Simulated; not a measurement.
All cells below were computed with PBE (plane-wave PAW, no spin polarisation, atoms fixed as given).

Problem. Rank them by pressure, from most stretched to most compressed.
A.
BaTiO3 (420 eV, 5×5×7 mesh on the cell that ran, as a rule the primitive one, cold 0.1275 eV)
```cif
data_structure
_symmetry_space_group_name_H-M 'P4mm'
_symmetry_Int_Tables_number 99
_cell_length_a 3.9708
_cell_length_b 3.9708
_cell_length_c 3.9877
_cell_angle_alpha 90.000
_cell_angle_beta 90.000
_cell_angle_gamma 90.000
_cell_volume 62.87
loop_
_atom_site_label
_atom_site_type_symbol
_atom_site_symmetry_multiplicity
_atom_site_Wyckoff_symbol
_atom_site_fract_x
_atom_site_fract_y
_atom_site_fract_z
_atom_site_occupancy
Ba1 Ba 1 a 0.00000 0.00000 0.00000 1
Ti1 Ti 1 b 0.50000 0.50000 0.48200 1
O1 O 1 b 0.50000 0.50000 0.01600 1
O2 O 2 c 0.50000 0.00000 0.51500 1
```
B.
K2HgSbCl6 (420 eV, 6×6×6 mesh on the cell that ran, as a rule the primitive one, fermi-dirac 0.1 eV)
```
K Sb Hg Cl
1.0
     0.00000    5.31261    5.31261
     5.31261    0.00000    5.31261
     5.31261    5.31261    0.00000
K Sb Hg Cl
2 1 1 6
Direct
  0.25000 0.25000 0.25000
  0.75000 0.75000 0.75000
  0.00000 0.00000 0.00000
  0.50000 0.50000 0.50000
  0.75373 0.24627 0.24627
  0.24627 0.75373 0.24627
  0.24627 0.75373 0.75373
  0.75373 0.24627 0.75373
  0.24627 0.24627 0.75373
  0.75373 0.75373 0.24627
```
C.
YSi2Rh2 (420 eV, 9×9×9 mesh on the cell that ran, as a rule the primitive one, fermi-dirac 0.1 eV)
```
Y Rh Si
1.0
     0.00000    4.20014    0.00000
     4.20014    0.00000    0.00000
     2.10007    2.10007   -4.81955
Y Rh Si
1 2 2
Direct
  0.00000 0.00000 0.00000
  0.75000 0.25000 0.50000
  0.25000 0.75000 0.50000
  0.37500 0.37500 0.25000
  0.62500 0.62500 0.75000
```

Solution. C (-3.9 GPa), B (2.8 GPa), A (6.7 GPa).

Origins: K2HgSbCl6, a known structure type with other elements, at an estimated volume; YSi2Rh2, a known structure type with other elements, at an estimated volume; BaTiO3, a database entry at a rescaled volume. Caveats for one or more cells: odd electron count without spin polarisation, so a magnetic state may lie lower.

Cost: 3 timed runs behind this (inputs of 5 to 10 atoms) took 68 s to 3.1 min of wall time each, on one thread (processor not recorded). The program was a development build.
